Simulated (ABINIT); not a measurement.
# HgS (Fm-3m) in ABINIT: further runs

Aim: see how the results for HgS move with the level of theory and the settings. Levels: rPW86PBE, revPBE, AM05. Tasks: band structure.

Program: ABINIT 10.8.3 (patched build). These are calculated values, not measurements. Logs are shortened: lines on timing, memory, paths and dates and some standing lists are left out, and cuts for length are marked. The log counts tension as positive stress, the text compression.

## 1. The crystal as given

Symmetry: Fm-3m, No. 225, cubic system. The conventional cell has a = 5.582 Å, b = 5.582 Å, c = 5.582 Å, α = 90.00°, β = 90.00°, γ = 90.00°. Hg (site symmetry m-3m) has 6 S at 2.79 Å as nearest neighbours. Around S (site symmetry m-3m) lie 6 Hg at 2.79 Å.

Measurements of this composition are mostly on another form, of space group No. 152.

## 2. Band structure, rPW86PBE, spin-orbit coupling, no magnetisation

Input file run.abi:

```
# Datasets: ground state, then fixed potential
ndtset 2

# Pseudopotentials
pp_dirpath "./"
pseudos "Hg.GGA_PBE-JTH.xml, S.GGA_PBE-JTH.xml"

# Structure
acell 3*1.0
rprim
     0.0000000000     5.2737815282     5.2737815282
     5.2737815282     0.0000000000     5.2737815282
     5.2737815282     5.2737815282     0.0000000000
ntypat 2
znucl 80 16
natom 2
typat 1 2
xred
     0.0000000000     0.0000000000     0.0000000000
     0.5000000000     0.5000000000     0.5000000000

# Plane-wave basis
ecut 20.0
pawecutdg 40.0

# Exchange and correlation
ixc -144130

# Bands and occupations
occopt 3
tsmear 0.00183747

# Spin
nspinor 2
nspden 1
pawspnorb 1

# SCF cycle
nstep 100

# Output
iomode 3
prtwf 0
prteig 0
prtebands 0
enunit 1
prtden1 1

# Dataset 1
kptopt1 4
ngkpt1 8 8 8
nshiftk1 1
shiftk1 0.0 0.0 0.0
nband1 26
tolvrs1 1.0e-9

# Dataset 2: bands along G-X-W-K-G-L-U-W-L-K
iscf2 -2
getden2 1
nband2 34
nbdbuf2 2
tolwfr2 1.0e-12
kptopt2 -9
ndivsm2 5
prteig2 1
prtvol2 -3
kptbounds2
     0.0000000000     0.0000000000     0.0000000000
     0.5000000000     0.0000000000     0.5000000000
     0.5000000000     0.2500000000     0.7500000000
     0.3750000000     0.3750000000     0.7500000000
     0.0000000000     0.0000000000     0.0000000000
     0.5000000000     0.5000000000     0.5000000000
     0.6250000000     0.2500000000     0.6250000000
     0.5000000000     0.2500000000     0.7500000000
     0.5000000000     0.5000000000     0.5000000000
     0.3750000000     0.3750000000     0.7500000000
```

Potentials or basis: JTH PAW PBE v2.0.

Launch:

```console
$ abinit run.abi > log 2>&1
```

run.abo:

```text
.Version 10.8.3 of ABINIT
 DATASET    1 : space group F4 3 2 (#209); Bravais cF (face-center cubic)
================================================================================
 Values of the parameters that define the memory need for DATASET  1.
     intxc =       0    ionmov =       0      iscf =      17    lmnmax =      18
     lnmax =       6     mgfft =      30  mpssoang =       3    mqgrid =    3001
     natom =       2  nloc_mem =       2    nspden =       1   nspinor =       2
    nsppol =       1      nsym =      24    n1xccc =       1    ntypat =       2
    occopt =       3   xclevel =       2
       mpw =        1283          nfft =       27000          nkpt =          32
 PAW method is used; the additional fine FFT grid is defined by:
   mgfftf=        45    nfftf =     91125
================================================================================
================================================================================

 DATASET    2 : space group F4 3 2 (#209); Bravais cF (face-center cubic)
================================================================================
 Values of the parameters that define the memory need for DATASET  2.
     intxc =       0    ionmov =       0      iscf =      -2    lmnmax =      18
     lnmax =       6     mgfft =      30  mpssoang =       3    mqgrid =    3001
     natom =       2  nloc_mem =       2    nspden =       1   nspinor =       2
    nsppol =       1      nsym =      24    n1xccc =       1    ntypat =       2
    occopt =       3   xclevel =       2
       mpw =        1283          nfft =       27000          nkpt =          87
 PAW method is used; the additional fine FFT grid is defined by:
   mgfftf=        45    nfftf =     91125
================================================================================
================================================================================

--------------------------------------------------------------------------------
------------- Echo of variables that govern the present computation ------------
--------------------------------------------------------------------------------
 -outvars: echo values of preprocessed input variables --------
            acell      1.0000000000E+00  1.0000000000E+00  1.0000000000E+00 Bohr
              amu      2.00590000E+02  3.20660000E+01
             ecut      2.00000000E+01 Hartree
           enunit           1
           getden1          0
           getden2          1
             iscf1         17
             iscf2         -2
              ixc     -144130
           jdtset        1    2
           kptopt1          4
           kptopt2         -9
[... 1363 lines left out ...]
cartesian_forces: null
force_length_stats: {min: null, max: null, mean: null, }
...

 Integrated electronic density in atomic spheres:
 ------------------------------------------------
 Atom  Sphere_radius  Integrated_density
    1        2.40020          9.87303689
    2        1.90380          3.51262755

================================================================================

 ----iterations are completed or convergence reached----

 Mean square residual over all n,k,spin=   66.845E-14; max=  99.977E-14
 reduced coordinates (array xred) for    2 atoms
       0.000000000000      0.000000000000      0.000000000000
       0.500000000000      0.500000000000      0.500000000000

 cartesian coordinates (angstrom) at end:
    1      0.00000000000000     0.00000000000000     0.00000000000000
    2      2.79076499811135     2.79076499811135     2.79076499811135
 length scales=  1.000000000000  1.000000000000  1.000000000000 bohr
              =  0.529177210544  0.529177210544  0.529177210544 angstroms
 Eigenvalues (   eV  ) for nkpt=  87  k points:
 kpt#   1, nband= 34, wtk=  1.00000, kpt=  0.0000  0.0000  0.0000 (reduced coord)
  -8.62183   -8.62183   -2.66093   -2.66093   -2.66093   -2.66093   -0.89936   -0.89936
  -0.89094   -0.89094   -0.89094   -0.89094    3.16194    3.16194    3.38533    3.38533
   3.38533    3.38533    3.61108    3.61108   13.68752   13.68752   14.19319   14.19319
  14.19319   14.19319   14.42112   14.42112   15.67623   15.67623   16.17738   16.17738
  16.17738   16.17738
 kpt#   2, nband= 34, wtk=  1.00000, kpt=  0.0357  0.0000  0.0357 (reduced coord)
  -8.60758   -8.60758   -2.66478   -2.66478   -2.66068   -2.66068   -0.90598   -0.90598
  -0.89926   -0.89926   -0.88982   -0.88982    2.90959    2.90959    3.23896    3.23896
   3.37819    3.37819    4.06777    4.06777   13.39265   13.39265   14.05635   14.05635
  14.30475   14.30475   14.36312   14.36312   15.73604   15.73604   15.88911   15.88911
  16.32402   16.32402
 kpt#   3, nband= 34, wtk=  1.00000, kpt=  0.0714  0.0000  0.0714 (reduced coord)
  -8.56569   -8.56569   -2.67610   -2.67610   -2.65993   -2.65993   -0.94888   -0.94888
  -0.90125   -0.90125   -0.88394   -0.88394    2.49910    2.49910    3.19815    3.19815
   3.35600    3.35600    4.68546    4.68546   12.86992   12.86992   13.74399   13.74399
  14.08088   14.08088   14.16572   14.16572   15.59652   15.59652   16.37210   16.37210
[... 491 lines left out ...]
  12.48659   12.48659   15.42409   15.42409   16.74305   16.74305   19.05741   19.05741
  20.37245   20.37245
 kpt#  86, nband= 34, wtk=  1.00000, kpt=  0.3889  0.3889  0.7222 (reduced coord)
  -7.59973   -7.59973   -2.75253   -2.75253   -2.35524   -2.35524   -1.29106   -1.29106
  -0.80161   -0.80161   -0.56166   -0.56166    0.43384    0.43384    1.32393    1.32393
   3.29911    3.29911    5.66741    5.66741   10.72960   10.72960   12.23123   12.23123
  12.74987   12.74987   15.18658   15.18658   16.83656   16.83656   19.32355   19.32355
  20.87307   20.87718
 kpt#  87, nband= 34, wtk=  1.00000, kpt=  0.3750  0.3750  0.7500 (reduced coord)
  -7.61507   -7.61507   -2.73241   -2.73241   -2.30079   -2.30079   -1.23075   -1.23075
  -0.75723   -0.75723   -0.48057   -0.48057    0.60590    0.60590    1.01954    1.01954
   3.10545    3.10545    5.35490    5.35490   10.94243   10.94243   12.42243   12.42243
  13.02933   13.02933   15.01871   15.01871   17.00902   17.00902   19.32725   19.32725
  20.91197   20.91547

== END DATASET(S) ==============================================================
================================================================================

 -outvars: echo values of variables after computation  --------
            acell      1.0000000000E+00  1.0000000000E+00  1.0000000000E+00 Bohr
           etotal1    -5.2529524964E+01
            fcart1    -0.0000000000E+00 -0.0000000000E+00 -0.0000000000E+00
                      -0.0000000000E+00 -0.0000000000E+00 -0.0000000000E+00
            rprim      0.0000000000E+00  5.2737815282E+00  5.2737815282E+00
                       5.2737815282E+00  0.0000000000E+00  5.2737815282E+00
                       5.2737815282E+00  5.2737815282E+00  0.0000000000E+00
           strten1    -1.2665876342E-04 -1.2665876342E-04 -1.2665876342E-04
                       0.0000000000E+00  0.0000000000E+00  0.0000000000E+00
           xangst      0.0000000000E+00  0.0000000000E+00  0.0000000000E+00
                       2.7907649981E+00  2.7907649981E+00  2.7907649981E+00
             xred      0.0000000000E+00  0.0000000000E+00  0.0000000000E+00
                       5.0000000000E-01  5.0000000000E-01  5.0000000000E-01
 Calculation completed.
```

Run time: 6.1 min. Hardware: 1 thread of Arm Neoverse V2, shared host; peak memory 0.21 GiB.

What came out:

| Property | Result |
| --- | --- |
| Free energy | -1429.4012 eV |
| Pressure | 3.7 GPa |
| Band gap on the k mesh | none (metal or under the smearing width) |
| Valence electrons inside the program's atomic spheres | Hg 9.87; S 3.51 |

Levels at the corners of the path, in eV from the Fermi level:
```tsv
point	band 14	band 15	band 16	band 17	band 18	band 19	band 20	band 21	band 22	band 23
Γ	-1.41	-1.18	-1.18	-1.18	-1.18	-0.96	-0.96	9.12	9.12	9.63
X	-4.30	-2.56	-2.56	-2.34	-2.34	-1.66	-1.66	6.88	6.88	8.73
W	-3.56	-3.24	-3.24	-3.12	-3.12	2.09	2.09	6.10	6.10	7.46
K	-3.96	-3.55	-3.55	-1.46	-1.46	0.79	0.79	6.38	6.38	7.86
Γ	-1.41	-1.18	-1.18	-1.18	-1.18	-0.96	-0.96	9.12	9.12	9.63
L	-4.57	0.06	0.06	0.16	0.16	3.10	3.10	4.61	4.61	5.23
U	-3.96	-3.55	-3.55	-1.46	-1.46	0.79	0.79	6.38	6.38	7.86
W	-3.56	-3.24	-3.24	-3.12	-3.12	2.09	2.09	6.10	6.10	7.46
L	-4.57	0.06	0.06	0.16	0.16	3.10	3.10	4.61	4.61	5.23
K	-3.96	-3.55	-3.55	-1.46	-1.46	0.79	0.79	6.38	6.38	7.86
```

Caveat: the PAW data sets were made with another functional, which shifts forces and pressure a little.

## 3. Band structure, revPBE

run.abi: that of step 2 with these lines changed.

```diff
@@ -8,7 +8,7 @@
 # Structure
-acell 3*1.0
+acell 3.9467377124 3.9467377124 3.9467377124 Angstrom
 rprim
-     0.0000000000     5.2737815282     5.2737815282
-     5.2737815282     0.0000000000     5.2737815282
-     5.2737815282     5.2737815282     0.0000000000
+     0.0000000000     0.7071067812     0.7071067812
+     0.7071067812     0.0000000000     0.7071067812
+     0.7071067812     0.7071067812     0.0000000000
 ntypat 2
@@ -17,8 +17,8 @@
 typat 1 2
-xred
+xcart
      0.0000000000     0.0000000000     0.0000000000
-     0.5000000000     0.5000000000     0.5000000000
+     2.7907650000     2.7907650000     2.7907650000 Angstrom
 
 # Plane-wave basis
-ecut 20.0
+ecut 544.227725 eV
 pawecutdg 40.0
@@ -26,3 +26,3 @@
 # Exchange and correlation
-ixc -144130
+ixc 14
 
@@ -31,7 +31,2 @@
 tsmear 0.00183747
-
-# Spin
-nspinor 2
-nspden 1
-pawspnorb 1
 
@@ -45,3 +40,2 @@
 prtebands 0
-enunit 1
 prtden1 1
@@ -49,3 +43,3 @@
 # Dataset 1
-kptopt1 4
+kptopt1 1
 ngkpt1 8 8 8
@@ -53,3 +47,3 @@
 shiftk1 0.0 0.0 0.0
-nband1 26
+nband1 13
 tolvrs1 1.0e-9
@@ -59,3 +53,3 @@
 getden2 1
-nband2 34
+nband2 17
 nbdbuf2 2
@@ -65,3 +59,2 @@
 prteig2 1
-prtvol2 -3
 kptbounds2
```

Potentials or basis: JTH PAW PBE v2.0.

Launch:

```console
$ abinit run.abi > log 2>&1
```

Wall time 67 s (1 thread of Arm Neoverse V2, shared host); peak memory 0.13 GiB.

It converged, with:

```yaml
Free_energy: -1427.7562 eV
Pressure: 1.2 GPa
Band_gap_on_the_k_mesh: none (metal or under the smearing width)
Valence_electrons_inside_the_program's_atomic_spheres: Hg 9.87; S 3.49
```

Levels at the corners of the path, in eV from the Fermi level:
```csv
point,band 5,band 6,band 7,band 8,band 9,band 10,band 11,band 12,band 13,band 14
Γ,-6.16,-6.16,-1.22,-1.22,-1.22,-0.83,9.57,9.57,9.57,11.01
X,-5.74,-5.17,-4.28,-2.43,-2.43,-1.58,6.76,9.07,10.60,10.60
W,-5.74,-5.35,-3.55,-3.20,-3.20,2.16,6.36,7.45,7.45,12.48
K,-5.79,-5.54,-4.00,-3.58,-1.46,0.86,6.46,8.08,8.44,10.44
Γ,-6.16,-6.16,-1.22,-1.22,-1.22,-0.83,9.57,9.57,9.57,11.01
L,-5.84,-5.84,-4.81,0.11,0.11,3.28,4.74,5.66,5.66,12.18
U,-5.79,-5.54,-4.00,-3.58,-1.46,0.86,6.46,8.08,8.44,10.44
W,-5.74,-5.35,-3.55,-3.20,-3.20,2.16,6.36,7.45,7.45,12.48
L,-5.84,-5.84,-4.81,0.11,0.11,3.28,4.74,5.66,5.66,12.18
K,-5.79,-5.54,-4.00,-3.58,-1.46,0.86,6.46,8.08,8.44,10.44
```

Caveat: the PAW data sets were made with another functional, which shifts forces and pressure a little; spin-orbit coupling is left out, which moves the levels of the heavy elements.

## 4. Band structure, AM05, spin-orbit coupling, no magnetisation

run.abi: that of step 3 with these lines changed.

```diff
@@ -8,3 +8,3 @@
 # Structure
-acell 3.9467377124 3.9467377124 3.9467377124 Angstrom
+acell 7.4582533622 7.4582533622 7.4582533622
 rprim
@@ -17,5 +17,5 @@
 typat 1 2
-xcart
+xred
      0.0000000000     0.0000000000     0.0000000000
-     2.7907650000     2.7907650000     2.7907650000 Angstrom
+     0.5000000000     0.5000000000     0.5000000000
 
@@ -26,3 +26,3 @@
 # Exchange and correlation
-ixc 14
+ixc -120135
 
@@ -30,3 +30,8 @@
 occopt 3
-tsmear 0.00183747
+tsmear 0.05 eV
+
+# Spin
+nspinor 2
+nspden 1
+pawspnorb 1
 
@@ -43,3 +48,3 @@
 # Dataset 1
-kptopt1 1
+kptopt1 4
 ngkpt1 8 8 8
@@ -47,3 +52,3 @@
 shiftk1 0.0 0.0 0.0
-nband1 13
+nband1 26
 tolvrs1 1.0e-9
@@ -53,3 +58,3 @@
 getden2 1
-nband2 17
+nband2 34
 nbdbuf2 2
@@ -57,4 +62,5 @@
 kptopt2 -9
-ndivsm2 5
+ndivsm2 8
 prteig2 1
+prtvol2 -3
 kptbounds2
```

Launch:

```console
$ abinit run.abi > log 2>&1
```

Wall time 8.3 min (1 thread of Arm Neoverse V2, shared host); peak memory 0.28 GiB.

It converged, with:

```
Free energy                                           : -1429.9880 eV
Pressure                                              : -4.8 GPa
Band gap on the k mesh                                : none (metal or under the smearing width)
Valence electrons inside the program's atomic spheres : Hg 9.87; S 3.46
```

Levels at the corners of the path, in eV from the Fermi level:
```
point  band 14  band 15  band 16  band 17  band 18  band 19  band 20  band 21  band 22  band 23
    Γ    -1.42    -1.19    -1.19    -1.19    -1.19    -0.96    -0.96     9.09     9.09     9.40
    X    -4.41    -2.62    -2.62    -2.39    -2.39    -1.73    -1.73     6.62     6.62     8.69
    W    -3.64    -3.31    -3.31    -3.20    -3.20     2.10     2.10     5.99     5.99     7.32
    K    -4.03    -3.63    -3.63    -1.50    -1.50     0.74     0.74     6.24     6.24     7.77
    Γ    -1.42    -1.19    -1.19    -1.19    -1.19    -0.96    -0.96     9.09     9.09     9.40
    L    -4.62     0.06     0.06     0.16     0.16     2.94     2.94     4.65     4.65     5.08
    U    -4.03    -3.63    -3.63    -1.50    -1.50     0.74     0.74     6.24     6.24     7.77
    W    -3.64    -3.31    -3.31    -3.20    -3.20     2.10     2.10     5.99     5.99     7.32
    L    -4.62     0.06     0.06     0.16     0.16     2.94     2.94     4.65     4.65     5.08
    K    -4.03    -3.63    -3.63    -1.50    -1.50     0.74     0.74     6.24     6.24     7.77
```

Caveat: the PAW data sets were made with another functional, which shifts forces and pressure a little.

[end of part 1 of 2]
